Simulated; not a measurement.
# ScPd3: uniaxial strain along c

One table from this session's results is given with a row withheld; the runs are named, their logs left out.

Computed with an electronic-structure code (DFT PBEsol, scalar-relativistic, plane waves, PAW, unless a step's input says otherwise).

2 further runs of the same task are left out: 2 set aside as unsound or not needed.

## The structure to begin with

It takes space group Pm-3m (No. 221, cubic). Conventional cell: a = 3.943 Å, b = 3.943 Å, c = 3.943 Å, α = 90.00°, β = 90.00°, γ = 90.00°. Around Sc (site symmetry m-3m) lie 12 Pd at 2.79 Å. Pd (site symmetry 4/mmm) is surrounded by 4 Sc at 2.79 Å and 8 Pd at 2.79 Å.

Structure file:

```xyz
4
Lattice="3.9429 0.0000 0.0000 0.0000 3.9429 0.0000 0.0000 0.0000 3.9429" Properties=species:S:1:pos:R:3 pbc="T T T"
Sc    0.0000    0.0000    0.0000
Pd    0.0000    1.9714    1.9714
Pd    1.9714    0.0000    1.9714
Pd    1.9714    1.9714    0.0000
```

It is the result of an earlier relaxation at this level (volume 15.32 Å³/atom; gap on the mesh: none (metal)).

The unstrained cell was computed beforehand with the same settings: E(σ→0) = -22834.7811 eV for 4 atoms, gap none (metal).

Set-up of the first run:

File input.yaml:

```yaml
crystal:
  lattice:
    - [3.9625981762, 0.0, 0.0]
    - [0.0, 3.9625981762, 0.0]
    - [0.0, 0.0, 3.8640260822]
  atoms:
    - { symbol: Sc, position: [0.0, 0.0, 0.0] }
    - { symbol: Pd, position: [0.0, 0.5, 0.5] }
    - { symbol: Pd, position: [0.5, 0.0, 0.5] }
    - { symbol: Pd, position: [0.5, 0.5, 0.0] }
basis:
  ecutwfc: 420
kpoints:
  mp_grid: { grid: [14, 14, 14] }
hamiltonian:
  xc: pbesol
scf:
  occupations: { method: gaussian, width: 0.1 }
output:
  forces: true
  stress: true
  eigenvalues: true
  write_density: true
  write_potential: true
  elf: true
  volumetric_format: npy
relax:
  adjacent_minimum: "off"
  f_tol: 0.008
  max_steps: 40
  cell: { stress_tol: 0.015, fix: [c, angles] }
```

The run is started by

```
> dft run input.yaml --threads 1 --pin off --max-ram 2560MiB --backend cpu --events-out ev --progress --plain --runs-dir out
```

Among the steps run: At -2.0 %; The cell strained by +2.0 %; The cell strained by -4.0 %; At +4.0 %; Strain -6.0 %; At +6.0 %.

One of the session's tables, all rows but one given; the rest of the session is left out.

Lengths are those of the vectors of the cell that was run; stresses in GPa:

| strain (%) | ΔE (meV/atom) | a (Å) | b (Å) | c (Å) |
| --- | --- | --- | --- | --- |
| -6.0 | 20.2 | 4.044 | 4.044 | 3.706 |
| -4.0 | ? | ? | ? | ? |
| -2.0 | 2.2 | 3.973 | 3.973 | 3.864 |
| +0.0 | 0.0 | 3.943 | 3.943 | 3.943 |
| +2.0 | 2.3 | 3.913 | 3.913 | 4.022 |
| +4.0 | 9.1 | 3.887 | 3.887 | 4.101 |
| +6.0 | 20.1 | 3.863 | 3.863 | 4.179 |

Estimate the missing values for strain (%) = -4.0.

Worked estimate for «ΔE (meV/atom)». A straight line through the neighbours (-6.0, 20.2) and (-2.0, 2.2) gives 20.2 + (2.2 − 20.2) × (-4.0 + 6.0) / (-2.0 + 6.0) = 11.2; a parabola fitted to 3 rows on both sides gives 8.9.

**Answer.** ΔE (meV/atom): 8.8; a (Å): 4.007; b (Å): 4.007; c (Å): 3.785. In «ΔE (meV/atom)» the line misses by +2.4 and the parabola by +0.1.

ΔE is over the unstrained cell. Stress in GPa, positive in compression, on the Cartesian axes of the input. 

Wall time of the runs with 4 atoms in the input: PBEsol single point, 7.4 s on one thread of Intel Xeon Platinum 8488C (Sapphire Rapids); PBEsol cell relaxation (7 runs), 41 s to 3.3 min each on one thread of Arm Neoverse V1. This isn't a like-for-like benchmark. The hosts were shared, and the program was a development build.
